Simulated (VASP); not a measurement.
The system is CdTe.

```
Cd Te
1.0
     4.63327    0.00000    0.00000
    -2.31663    4.01253    0.00000
     0.00000    0.00000    7.60243
Cd Te
2 2
Direct
  0.33333 0.66667 0.00036
  0.66667 0.33333 0.50036
  0.33333 0.66667 0.37464
  0.66667 0.33333 0.87464
```

Measurements of this composition are mostly on another form, of space group No. 216.

```yaml
Program: VASP 6.6.1
Task: relaxation of cell and atoms
Functional: LDA
Potentials_or_basis: VASP PAW LDA potentials, release 64 (Cd, Te)
Cutoff: 350 eV
k_mesh: 9 × 9 × 4
Occupations: gaussian, width 0.02 eV
Spin: no spin polarisation
```

At the start: pressure -2.8 GPa; volume 35.33 Å³/atom.

Task: How do energy, volume and symmetry change on relaxing?

Result: Over 9 steps the energy falls by 23.8 meV/atom and the volume is 32.83 Å³/atom (-7.1 %); space group P6_3mc (No. 186, to 0.05 Å).

Step by step:
| step | energy change (eV) | largest force (eV/Å) | pressure (GPa) | volume (Å³) |
| --- | --- | --- | --- | --- |
| 1 | 0.0000 | 0.0080 | -2.84 | 141.34 |
| 2 | -0.0880 | 0.0082 | 0.94 | 128.90 |
| 3 | -0.0951 | 0.0048 | 0.00 | 131.37 |
| 4 | -0.0951 | 0.0045 | -0.05 | 131.56 |
| 5 | -0.0951 | 0.0035 | -0.07 | 131.56 |
| 6 | -0.0951 | 0.0003 | -0.06 | 131.55 |
| 7 | -0.0951 | 0.0004 | -0.05 | 131.53 |
| 8 | -0.0951 | 0.0008 | -0.04 | 131.46 |
| 9 | -0.0951 | 0.0014 | 0.00 | 131.34 |

Final structure:
```cif
data_structure
_symmetry_space_group_name_H-M 'P 1'
_symmetry_Int_Tables_number 1
_cell_length_a 4.5203
_cell_length_b 4.5203
_cell_length_c 7.4219
_cell_angle_alpha 90.000
_cell_angle_beta 90.000
_cell_angle_gamma 120.000
_cell_volume 131.34
loop_
_atom_site_label
_atom_site_type_symbol
_atom_site_fract_x
_atom_site_fract_y
_atom_site_fract_z
_atom_site_occupancy
Cd1 Cd 0.33333 0.66667 0.00045 1
Cd2 Cd 0.66667 0.33333 0.50045 1
Te1 Te 0.33333 0.66667 0.37455 1
Te2 Te 0.66667 0.33333 0.87455 1
```

The LDA cell relaxation behind this (4 atoms in its input) took 3.5 min on one MPI rank of Intel Xeon Platinum 8259CL (Skylake/Cascade Lake). Launch command: `mpirun -np 1 vasp_std > vasp.out`. The host was shared with other jobs, which can slow a run.
